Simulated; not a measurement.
## Ta2C: do energies and stresses tell the same story?

Computed with an electronic-structure code, DFT r2SCAN, scalar-relativistic, plane waves, PAW.

Cutoff 500 eV; k points 18×18×8 on the computed 3-atom cell (Γ-centred); Gaussian smearing, width 0.10 eV; no spin polarisation.

Relaxed cell: P-3m1, a = 3.110 Å, b = 3.110 Å, c = 4.942 Å, α = 90.00°, β = 90.00°, γ = 120.00°, 3 atoms in the primitive cell.

Energies at zero smearing and pressures from the stress tensor, at volumes with shape and atoms relaxed:
| V (Å³/atom) | E − E(first) (meV/atom) | P (GPa) |
| --- | --- | --- |
| 12.559 | 0.00 | 31.26 |
| 12.973 | -64.70 | 19.17 |
| 13.387 | -100.47 | 8.83 |
| 13.801 | -111.55 | 0.00 |
| 14.215 | -101.57 | -7.52 |
| 14.629 | -73.62 | -13.94 |

Question: Check P = −dE/dV between neighbouring volumes, and get the bulk modulus from the pressures alone.

Answer: With 1 eV/Å³ = 160.2 GPa:
| middle V (Å³/atom) | −ΔE/ΔV (GPa) | mean P (GPa) |
| --- | --- | --- |
| 12.766 | 25.037 | 25.214 |
| 13.180 | 13.842 | 13.997 |
| 13.594 | 4.287 | 4.415 |
| 14.008 | -3.862 | -3.760 |
| 14.422 | -10.814 | -10.729 |

The two differ by 0.18 GPa at most. The mean of two end pressures misses the average over a step by about ΔV² P″/12, up to 0.16 GPa here; with that taken off 0.02 GPa remains. Around V = 13.801 Å³/atom, the two neighbours give B = −V ΔP/ΔV = 13.801 × 16.35 / 0.828 = 272.5 GPa, against B0 = 271.0 GPa from the Birch–Murnaghan fit of the energies.

Spin–orbit coupling is left out, which can shift energies with elements as heavy as these.

Wall-clock times with 3 atoms in the input, where recorded: r2SCAN single point, 2 min on one thread of Intel Xeon at 2.7 GHz; r2SCAN fixed-volume relaxation (4 runs), 1.9 to 2.6 min each on one thread of Intel Xeon at 2.7 GHz; r2SCAN cell relaxation, 2.2 min on one thread of Arm Neoverse V1. Each time covers all that its run computed. The hosts were shared, and the program was a development build.
